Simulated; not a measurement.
# Strain response of Br

Level of theory: DFT PBE, scalar-relativistic, plane waves, PAW. (420 eV cutoff, 16×12×6 k-mesh, Gaussian smearing of 0.10 eV, no spin polarisation)

The relaxed crystal:

```xyz
2
Lattice="2.6172 0.0000 0.0000 0.0000 3.4022 0.0000 0.0000 0.0000 8.8767" Properties=species:S:1:pos:R:3 pbc="T T T"
Br    0.0000    0.0000    0.0000
Br    1.3086    1.7011    4.4383
```

Deformation: uniaxial strain along c, with the lengths of a and b and the atoms relaxed and the angles held, all within the symmetry that the strain leaves. Energies are extrapolated to zero smearing. The reference was relaxed within its own symmetry and isn't a minimum along this strain. On this cell's mesh the reference holds a stress of up to 0.82 GPa.

Question: Give the structure at -2.0 %.

Answer:
```xyz
2
Lattice="2.5512 0.0000 0.0000 0.0000 3.8886 0.0000 0.0000 0.0000 8.6991" Properties=species:S:1:pos:R:3 pbc="T T T"
Br    0.0000    0.0000    0.0000
Br    1.2756    1.9443    4.3496
```
Space group Immm (71), -12.9 meV/atom over the relaxed crystal.

This form isn't the element's structure at ambient conditions.

Wall times with 2 atoms in the input, where recorded: PBE single point, 8.5 s; PBE cell relaxation (3 runs), 1.9 to 2.1 min each. They ran on one thread (processor not recorded). Each time covers all that its run computed. The program was a development build.
